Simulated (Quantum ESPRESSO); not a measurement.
# Mo2C (P-3m1) in Quantum ESPRESSO: a series of runs

The runs below take Mo2C through band structure, with LDA, r2SCAN.

All numbers are computed with Quantum ESPRESSO 7.5; they aren't measurements. Logs are shortened: lines on timing, memory, paths and dates and some standing lists are left out, and cuts for length are marked.

## Step 1: The crystal as given

Symmetry: P-3m1, No. 164, trigonal system. Conventional cell: a = 3.056 Å, b = 3.056 Å, c = 4.639 Å, α = 90.00°, β = 90.00°, γ = 120.00°. Mo (site symmetry 3m) has 3 C at 2.11 Å as nearest neighbours. Around C (site symmetry -3m) lie 6 Mo at 2.11 Å.

The cell comes from a database or a generator and needn't be the stable form of this composition.

## Step 2: Band structure, LDA

pw.in

```
&CONTROL
  calculation = 'scf'
  prefix = 'pwscf'
  outdir = './tmp'
  pseudo_dir = './pseudo'
  tprnfor = .true.
  tstress = .true.
  disk_io = 'low'
/
&SYSTEM
  ibrav = 0
  celldm(1) = 8
  nat = 3
  ntyp = 2
  ecutwfc = 45
  ecutrho = 360
  nbnd = 24
  occupations = 'smearing'
  smearing = 'fd'
  degauss = 0.00367493
/
&ELECTRONS
  conv_thr = 6d-10
  electron_maxstep = 120
  mixing_beta = 0.5
/
ATOMIC_SPECIES
Mo    95.9500 mo_lda_v1.uspp.F.UPF
C     12.0110 c_lda_v1.2.uspp.F.UPF
CELL_PARAMETERS alat
  0.7218871199085   0.0000000000000   0.0000000000000
 -0.3609435599543   0.6251725845024   0.0000000000000
  0.0000000000000   0.0000000000000   1.0957947438071
ATOMIC_POSITIONS crystal
Mo     0.6666666667    0.3333333333    0.7502315700
Mo     0.3333333333    0.6666666667    0.2497684300
C      0.0000000000    0.0000000000    0.5000000000
K_POINTS automatic
10 10 6 0 0 0
```

bands.in

```
&CONTROL
  calculation = 'bands'
  prefix = 'pwscf'
  outdir = './tmp'
  pseudo_dir = './pseudo'
  disk_io = 'low'
  verbosity = 'high'
/
&SYSTEM
  ibrav = 0
  celldm(1) = 8
  nat = 3
  ntyp = 2
  ecutwfc = 45
  ecutrho = 360
  nbnd = 24
  occupations = 'smearing'
  smearing = 'fd'
  degauss = 0.00367493
/
&ELECTRONS
  conv_thr = 1d-08
  electron_maxstep = 120
  mixing_beta = 0.5
  diago_full_acc = .true.
  startingwfc = 'random'
/
ATOMIC_SPECIES
Mo    95.9500 mo_lda_v1.uspp.F.UPF
C     12.0110 c_lda_v1.2.uspp.F.UPF
CELL_PARAMETERS alat
  0.7218871199085   0.0000000000000   0.0000000000000
 -0.3609435599543   0.6251725845024   0.0000000000000
  0.0000000000000   0.0000000000000   1.0957947438071
ATOMIC_POSITIONS crystal
Mo     0.6666666667    0.3333333333    0.7502315700
Mo     0.3333333333    0.6666666667    0.2497684300
C      0.0000000000    0.0000000000    0.5000000000
K_POINTS crystal
60
 0.0000000000  0.0000000000  0.0000000000 1
 0.0714285714  0.0000000000  0.0000000000 1
 0.1428571429  0.0000000000  0.0000000000 1
 0.2142857143  0.0000000000  0.0000000000 1
 0.2857142857  0.0000000000  0.0000000000 1
 0.3571428571  0.0000000000  0.0000000000 1
 0.4285714286  0.0000000000  0.0000000000 1
 0.5000000000  0.0000000000  0.0000000000 1
 0.4583333333  0.0833333333  0.0000000000 1
 0.4166666667  0.1666666667  0.0000000000 1
 0.3750000000  0.2500000000  0.0000000000 1
 0.3333333333  0.3333333333  0.0000000000 1
 0.2962962963  0.2962962963  0.0000000000 1
 0.2592592593  0.2592592593  0.0000000000 1
 0.2222222222  0.2222222222  0.0000000000 1
 0.1851851852  0.1851851852  0.0000000000 1
 0.1481481481  0.1481481481  0.0000000000 1
 0.1111111111  0.1111111111  0.0000000000 1
 0.0740740741  0.0740740741  0.0000000000 1
 0.0370370370  0.0370370370  0.0000000000 1
 0.0000000000  0.0000000000  0.0000000000 1
 0.0000000000  0.0000000000  0.1250000000 1
 0.0000000000  0.0000000000  0.2500000000 1
 0.0000000000  0.0000000000  0.3750000000 1
 0.0000000000  0.0000000000  0.5000000000 1
 0.0625000000  0.0000000000  0.5000000000 1
 0.1250000000  0.0000000000  0.5000000000 1
 0.1875000000  0.0000000000  0.5000000000 1
 0.2500000000  0.0000000000  0.5000000000 1
 0.3125000000  0.0000000000  0.5000000000 1
 0.3750000000  0.0000000000  0.5000000000 1
 0.4375000000  0.0000000000  0.5000000000 1
 0.5000000000  0.0000000000  0.5000000000 1
 0.4666666667  0.0666666667  0.5000000000 1
 0.4333333333  0.1333333333  0.5000000000 1
 0.4000000000  0.2000000000  0.5000000000 1
 0.3666666667  0.2666666667  0.5000000000 1
 0.3333333333  0.3333333333  0.5000000000 1
 0.3030303030  0.3030303030  0.5000000000 1
 0.2727272727  0.2727272727  0.5000000000 1
 0.2424242424  0.2424242424  0.5000000000 1
 0.2121212121  0.2121212121  0.5000000000 1
 0.1818181818  0.1818181818  0.5000000000 1
 0.1515151515  0.1515151515  0.5000000000 1
 0.1212121212  0.1212121212  0.5000000000 1
 0.0909090909  0.0909090909  0.5000000000 1
 0.0606060606  0.0606060606  0.5000000000 1
 0.0303030303  0.0303030303  0.5000000000 1
 0.0000000000  0.0000000000  0.5000000000 1
 0.5000000000  0.0000000000  0.5000000000 1
 0.5000000000  0.0000000000  0.3750000000 1
 0.5000000000  0.0000000000  0.2500000000 1
 0.5000000000  0.0000000000  0.1250000000 1
 0.5000000000  0.0000000000  0.0000000000 1
 0.3333333333  0.3333333333  0.0000000000 1
 0.3333333333  0.3333333333  0.1000000000 1
 0.3333333333  0.3333333333  0.2000000000 1
 0.3333333333  0.3333333333  0.3000000000 1
 0.3333333333  0.3333333333  0.4000000000 1
 0.3333333333  0.3333333333  0.5000000000 1
```

Potentials or basis: GBRV 1.5 LDA.

On the command line:

```sh
$ OMP_NUM_THREADS=1 mpirun -n 2 pw.x -nk 2 -in pw.in > pw.out
$ OMP_NUM_THREADS=1 mpirun -n 2 pw.x -nk 2 -in bands.in > bands.out
```

pw.out:

```text
This program is part of the open-source Quantum ESPRESSO suite
     for quantum simulation of materials; please cite
[... 13 lines left out ...]
     --------------------
     sticks:   dense  smooth     PW     G-vecs:    dense   smooth      PW
     Sum         835     421    121                29195    10393    1761

     Using Slab Decomposition

     bravais-lattice index     =            0
     lattice parameter (alat)  =       8.0000  a.u.
     unit-cell volume          =     253.2027 (a.u.)^3
     number of atoms/cell      =            3
     number of atomic types    =            2
     number of electrons       =        32.00
     number of Kohn-Sham states=           24
     kinetic-energy cutoff     =      45.0000  Ry
     charge density cutoff     =     360.0000  Ry
     scf convergence threshold =      6.0E-10
     mixing beta               =       0.5000
     number of iterations used =            8  plain     mixing
     Exchange-correlation= SLA  PZ   NOGX NOGC
                           (   1   1   0   0   0   0   0)

     celldm(1)=   8.000000  celldm(2)=   0.000000  celldm(3)=   0.000000
     celldm(4)=   0.000000  celldm(5)=   0.000000  celldm(6)=   0.000000

     crystal axes: (cart. coord. in units of alat)
               a(1) = (   0.721887   0.000000   0.000000 )
               a(2) = (  -0.360944   0.625173   0.000000 )
               a(3) = (   0.000000   0.000000   1.095795 )

     reciprocal axes: (cart. coord. in units 2 pi/alat)
               b(1) = (  1.385258  0.799779 -0.000000 )
               b(2) = (  0.000000  1.599558  0.000000 )
               b(3) = (  0.000000 -0.000000  0.912580 )

     PseudoPot. # 1 for Mo read from file:
     mo_lda_v1.uspp.F.UPF
     Pseudo is Ultrasoft + core correction, Zval = 14.0
     Generated by new atomic code, or converted to UPF format
     Using radial grid of  889 points,  6 beta functions with:
                l(1) =   0
                l(2) =   0
                l(3) =   1
                l(4) =   1
                l(5) =   2
                l(6) =   2
     Q(r) pseudized with  6 coefficients,  rinner =    1.000   1.000   1.000
                                                       1.000   1.000

     PseudoPot. # 2 for C  read from file:
     c_lda_v1.2.uspp.F.UPF
     Pseudo is Ultrasoft + core correction, Zval =  4.0
     Generated by new atomic code, or converted to UPF format
     Using radial grid of  721 points,  4 beta functions with:
                l(1) =   0
                l(2) =   0
                l(3) =   1
                l(4) =   1
     Q(r) pseudized with  8 coefficients,  rinner =    1.100   1.100   1.100

     atomic species   valence    mass     pseudopotential
     Mo               14.00    95.95000     Mo( 1.00)
     C                 4.00    12.01100     C ( 1.00)

     12 Sym. Ops., with inversion, found

   Cartesian axes

     site n.     atom                  positions (alat units)
         1        Mo     tau(   1) = (   0.3609436   0.2083909   0.8220998  )
         2        Mo     tau(   2) = (  -0.0000000   0.4167817   0.2736949  )
         3        C      tau(   3) = (   0.0000000   0.0000000   0.5478974  )

     number of k points=    72  Fermi-Dirac smearing, width (Ry)=  0.0037
                       cart. coord. in units 2pi/alat
        k(    1) = (   0.0000000   0.0000000   0.0000000), wk =   0.0033333
        k(    2) = (   0.0000000   0.0000000   0.1520966), wk =   0.0066667
        k(    3) = (   0.0000000   0.0000000   0.3041932), wk =   0.0066667
        k(    4) = (   0.0000000   0.0000000  -0.4562898), wk =   0.0033333
        k(    5) = (   0.0000000   0.1599558   0.0000000), wk =   0.0200000
        k(    6) = (   0.0000000   0.1599558   0.1520966), wk =   0.0200000
[... 64 lines left out ...]
        k(   71) = (  -0.2770516   0.6398233  -0.1520966), wk =   0.0400000
        k(   72) = (  -0.2770516   0.6398233  -0.3041932), wk =   0.0400000

     Dense  grid:    29195 G-vectors     FFT dimensions: (  36,  36,  54)

     Smooth grid:    10393 G-vectors     FFT dimensions: (  25,  25,  40)

     Initial potential from superposition of free atoms

     starting charge      31.9983, renormalised to      32.0000
     Starting wfcs are   30 randomized atomic wfcs

     Self-consistent Calculation

     iteration #  1     ecut=    45.00 Ry     beta= 0.50
     Davidson diagonalization with overlap
     ethr =  1.00E-02,  avg # of iterations =  2.7

     negative rho (up, down):  6.485E-05 0.000E+00
[... 65 lines left out ...]
     iteration #  9     ecut=    45.00 Ry     beta= 0.50
     Davidson diagonalization with overlap
     ethr =  3.93E-11,  avg # of iterations =  2.0

     negative rho (up, down):  3.738E-06 0.000E+00

     End of self-consistent calculation

          k = 0.0000 0.0000 0.0000 (  1303 PWs)   bands (ev):

   -41.6425 -41.4761 -16.2572 -15.5375 -15.5375 -15.3883 -15.3883 -15.2361
     6.8732  12.5629  14.7797  14.7797  17.3712  18.5098  18.5415  18.5415
    18.7426  18.7426  20.3354  20.3354  21.8012  26.6494  26.6494  27.5431
[... 111 lines left out ...]
   -41.5051 -41.4994 -16.1580 -16.1128 -15.6003 -15.5592 -15.5067 -15.4821
     7.8687  12.7820  14.4040  14.9950  16.2265  17.5104  18.1830  19.3370
    20.4776  21.0255  21.3756  21.5671  23.5155  26.3070  27.8953  28.7922

          k = 0.0000-0.7998 0.0000 (  1308 PWs)   bands (ev):

   -41.5237 -41.4687 -16.1163 -15.9160 -15.8265 -15.7349 -15.4992 -15.4454
     8.0014  12.7839  14.4853  14.7495  14.9851  17.1474  18.5448  20.9324
    21.7829  22.2836  22.3608  22.6164  22.9758  23.4089  27.0566  28.5615

          k = 0.0000-0.7998 0.1521 (  1302 PWs)   bands (ev):

   -41.5201 -41.4723 -16.1630 -15.9753 -15.7459 -15.7164 -15.4696 -15.4648
     7.9761  12.7467  14.5887  14.5992  15.3084  17.3160  18.5103  20.7079
    21.3491  21.8648  22.0268  22.5415  22.8516  24.4756  27.4194  28.0976

          k = 0.0000-0.7998 0.3042 (  1286 PWs)   bands (ev):

   -41.5101 -41.4822 -16.2070 -16.0903 -15.6662 -15.6029 -15.5167 -15.4454
     7.9282  12.6779  14.4081  14.8589  15.8861  17.6720  18.4503  19.8229
    20.9839  21.2672  21.8947  22.4189  22.5773  25.7391  27.5668  28.2571

          k = 0.0000-0.7998-0.4563 (  1296 PWs)   bands (ev):

   -41.4984 -41.4939 -16.1987 -16.1638 -15.6137 -15.5703 -15.5036 -15.4756
     7.9055  12.6427  14.3496  15.0106  16.1645  17.9899  18.3527  19.3963
    20.4726  21.3093  21.8303  22.3806  22.4173  26.2807  27.4026  28.8927

          k = 0.1385 0.2399 0.0000 (  1280 PWs)   bands (ev):
[... 283 lines left out ...]
   -41.5102 -41.4822 -16.1206 -16.0170 -15.8045 -15.6628 -15.5269 -15.4062
     7.9956  13.3752  13.9561  14.6679  16.8445  17.0497  17.6743  18.9236
    20.5570  21.4285  22.2651  22.4830  23.6681  25.4996  28.0263  28.9560

     the Fermi energy is    19.7724 ev

!    total energy              =    -290.55116748 Ry
     estimated scf accuracy    <          3.4E-10 Ry
     smearing contrib. (-TS)   =      -0.00118239 Ry
     internal energy E=F+TS    =    -290.54998509 Ry

     The total energy is F=E-TS. E is the sum of the following terms:
     one-electron contribution =     -40.77904343 Ry
     hartree contribution      =      39.69878503 Ry
     xc contribution           =     -42.05803006 Ry
     ewald contribution        =    -247.41169663 Ry

     convergence has been achieved in   9 iterations

     negative rho (up, down):  3.738E-06 0.000E+00

     Forces acting on atoms (cartesian axes, Ry/au):

     atom    1 type  1   force =     0.00000000    0.00000000   -0.00873239
     atom    2 type  1   force =    -0.00000000   -0.00000000    0.00873239
     atom    3 type  2   force =     0.00000000   -0.00000000    0.00000000

     Total force =     0.012349     Total SCF correction =     0.000156

     Computing stress (Cartesian axis) and pressure

     negative rho (up, down):  3.738E-06 0.000E+00
          total   stress  (Ry/bohr**3)                   (kbar)     P=     -111.27
  -0.00079672  -0.00000000  -0.00000000         -117.20       -0.00       -0.00
  -0.00000000  -0.00079672  -0.00000000           -0.00     -117.20       -0.00
  -0.00000000  -0.00000000  -0.00067582           -0.00       -0.00      -99.42

=------------------------------------------------------------------------------=
   JOB DONE.
=------------------------------------------------------------------------------=
```

Wall time 16 s (2 MPI ranks of Intel Xeon 6975P-C (Granite Rapids), shared host); peak memory 0.26 GiB.

What came out:

* Free energy: -3953.1500 eV
* Pressure: -11.1 GPa
* Largest force: 0.225 eV/Å
* Band gap on the k mesh: none (metal or under the smearing width)

Forces on the atoms (eV/Å):
```
Mo   0.000  0.000 -0.225
Mo   0.000  0.000  0.225
C    0.000  0.000  0.000
```

Stress tensor (GPa, compression positive):
```
-11.72   0.00   0.00
  0.00 -11.72   0.00
  0.00   0.00  -9.94
```

Levels at the corners of the path, in eV from the Fermi level:
| point | band 14 | band 15 | band 16 | band 17 | band 18 | band 19 |
| --- | --- | --- | --- | --- | --- | --- |
| Γ | -1.26 | -1.23 | -1.23 | -1.03 | -1.03 | 0.56 |
| M | -2.62 | -1.23 | 1.16 | 2.01 | 2.51 | 2.59 |
| K | -2.98 | -2.98 | 1.51 | 1.51 | 1.87 | 1.96 |
| Γ | -1.26 | -1.23 | -1.23 | -1.03 | -1.03 | 0.56 |
| A | -2.06 | -2.06 | -1.98 | 0.76 | 0.76 | 1.33 |
| L | -1.78 | -1.42 | -0.38 | 0.70 | 1.54 | 2.06 |
| H | -2.11 | -2.11 | -0.50 | 0.46 | 0.46 | 3.22 |
| A | -2.06 | -2.06 | -1.98 | 0.76 | 0.76 | 1.33 |
| L | -1.78 | -1.42 | -0.38 | 0.70 | 1.54 | 2.06 |
| M | -2.62 | -1.23 | 1.16 | 2.01 | 2.51 | 2.59 |
| K | -2.98 | -2.98 | 1.51 | 1.51 | 1.87 | 1.96 |
| H | -2.11 | -2.11 | -0.50 | 0.46 | 0.46 | 3.22 |

## Step 3: Band structure, r2SCAN

pw.in, as its differences from that of step 2:

```diff
@@ -14,5 +14,5 @@
   ntyp = 2
-  ecutwfc = 45
-  ecutrho = 360
+  ecutwfc = 88
   nbnd = 24
+  input_dft = 'r2scan'
   occupations = 'smearing'
@@ -20,5 +20,6 @@
   degauss = 0.00367493
+  nosym = .true.
 /
 &ELECTRONS
-  conv_thr = 6d-10
+  conv_thr = 1d-08
   electron_maxstep = 120
@@ -27,4 +28,4 @@
 ATOMIC_SPECIES
-Mo    95.9500 mo_lda_v1.uspp.F.UPF
-C     12.0110 c_lda_v1.2.uspp.F.UPF
+Mo    95.9500 Mo_ONCV_PBE-1.2.upf
+C     12.0110 C_ONCV_PBE-1.2.upf
 CELL_PARAMETERS alat
@@ -38,2 +39,2 @@
 K_POINTS automatic
-10 10 6 0 0 0
+8 8 4 0 0 0
```

bands.in, as its differences from that of step 2:

```diff
@@ -13,5 +13,5 @@
   ntyp = 2
-  ecutwfc = 45
-  ecutrho = 360
+  ecutwfc = 88
   nbnd = 24
+  input_dft = 'r2scan'
   occupations = 'smearing'
@@ -19,2 +19,3 @@
   degauss = 0.00367493
+  nosym = .true.
 /
@@ -28,4 +29,4 @@
 ATOMIC_SPECIES
-Mo    95.9500 mo_lda_v1.uspp.F.UPF
-C     12.0110 c_lda_v1.2.uspp.F.UPF
+Mo    95.9500 Mo_ONCV_PBE-1.2.upf
+C     12.0110 C_ONCV_PBE-1.2.upf
 CELL_PARAMETERS alat
```

Potentials or basis: SG15 PBE 1.2.

On the command line:

```sh
$ OMP_NUM_THREADS=1 mpirun -n 2 pw.x -nk 2 -in pw.in > pw.out
$ OMP_NUM_THREADS=1 mpirun -n 2 pw.x -nk 2 -in bands.in > bands.out
```

Wall time 3.2 min (2 MPI ranks of Intel Xeon 6975P-C (Granite Rapids), shared host); peak memory 0.32 GiB.

The run converged. Its results:

```yaml
Free_energy: -3887.3852 eV
Pressure: -1.5 GPa
Largest_force: 0.095 eV/Å
Band_gap_on_the_k_mesh: none (metal or under the smearing width)
```

Forces on the atoms (eV/Å):
```
Mo   0.000  0.000 -0.095
Mo   0.000  0.000  0.095
C    0.000  0.000  0.000
```

Stress tensor (GPa, compression positive):
```
-0.78  0.00  0.00
 0.00 -0.78  0.00
 0.00  0.00 -2.83
```

Levels at the corners of the path, in eV from the Fermi level:
```
point  band 13  band 14  band 15  band 16  band 17  band 18  band 19  band 20
    Γ    -2.98    -1.33    -1.31    -1.31    -1.15    -1.15     0.58     0.58
    M    -5.07    -2.99    -1.46     1.21     2.01     2.59     2.68     2.97
    K    -3.98    -3.31    -3.31     1.55     1.55     1.95     2.03     2.03
    Γ    -2.98    -1.33    -1.31    -1.31    -1.15    -1.15     0.58     0.58
    A    -2.82    -2.31    -2.17    -2.17     0.70     0.70     1.39     1.39
    L    -3.79    -2.14    -1.78    -0.49     0.68     1.60     2.13     2.72
    H    -2.77    -2.40    -2.40    -0.51     0.46     0.46     3.32     3.32
    A    -2.82    -2.31    -2.17    -2.17     0.70     0.70     1.39     1.39
    L    -3.79    -2.14    -1.78    -0.49     0.68     1.60     2.13     2.72
    M    -5.07    -2.99    -1.46     1.21     2.01     2.59     2.68     2.97
    K    -3.98    -3.31    -3.31     1.55     1.55     1.95     2.03     2.03
    H    -2.77    -2.40    -2.40    -0.51     0.46     0.46     3.32     3.32
```

Caveat: the k mesh is coarse; the potentials were made for another functional, which shifts forces and pressure.

## Step 4: The reference run

An earlier run on the cell as given: functional PBEsol; potentials or basis GBRV 1.5 PBEsol; cutoff 612 eV; density cutoff 4898 eV; k mesh 10 × 10 × 6; occupations fermi-dirac, width 0.05 eV; no spin polarisation.

* Pressure: -6.6 GPa
* Largest force: 0.136 eV/Å
* Band gap on the k mesh: none (metal or under the smearing width)

## Step 5: Overview

| task | level | potentials or basis | k mesh | cutoff (eV) | form of the LDA correlation | SCF threshold | symmetry | gap on the mesh (eV) | pressure (GPa) | largest force (eV/Å) |
| --- | --- | --- | --- | --- | --- | --- | --- | --- | --- | --- |
| band structure | LDA | GBRV 1.5 LDA | 10 × 10 × 6 | 612 | PZ81 | 6e-10 Ry | - | none | -11.1 | 0.22 |
| band structure | r2SCAN | SG15 PBE 1.2 | 8 × 8 × 4 | 1197 | - | 1e-08 Ry | off | none | -1.5 | 0.10 |
| single point | PBEsol | GBRV 1.5 PBEsol | 10 × 10 × 6 | 612 | - | 6e-10 Ry | - | none | -6.6 | 0.14 |

Alike in all rows: no spin polarisation; cell as given; smearing fermi-dirac 0.05 eV.

Caveats: the potentials were made for another functional, which shifts forces and pressure (some runs).

Total energies depend on the potentials used, so only differences within one code and one set of settings carry meaning.
